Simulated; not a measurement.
Input and command of a calculation (plane waves; scalar-relativistic PAW potentials unless the input names others):

```yaml
crystal:
  lattice:
    - [0.0, 2.813954015, 2.813954015]
    - [2.813954015, 0.0, 2.813954015]
    - [2.813954015, 2.813954015, 0.0]
  atoms:
    - { symbol: In, position: [0.0, 0.0, 0.0] }
    - { symbol: P, position: [0.75, 0.75, 0.75] }
basis:
  ecutwfc: 420
kpoints:
  mp_grid: { grid: [8, 8, 8], kspacing: 0.3 }
hamiltonian:
  xc: pbe
scf:
  occupations: { method: gaussian, width: 0.02 }
  max_iter: 100
output:
  forces: true
  eigenvalues: true
  stress: true
```

```bash
dft run input.yaml --threads 1 --pin off --max-ram 1331MiB --backend cpu --events-out ev --progress --plain --runs-dir out
```

Problem. What is wrong with this input?

Solution. The program refuses it, because of a mesh typed together with a spacing (kpoints.mp_grid.kspacing: not typed → 0.3). Without that key it is accepted.

Abridged log:
```
Error: invalid value for `kpoints.mp_grid.kspacing`: mutually exclusive with `grid` — set one or the other
```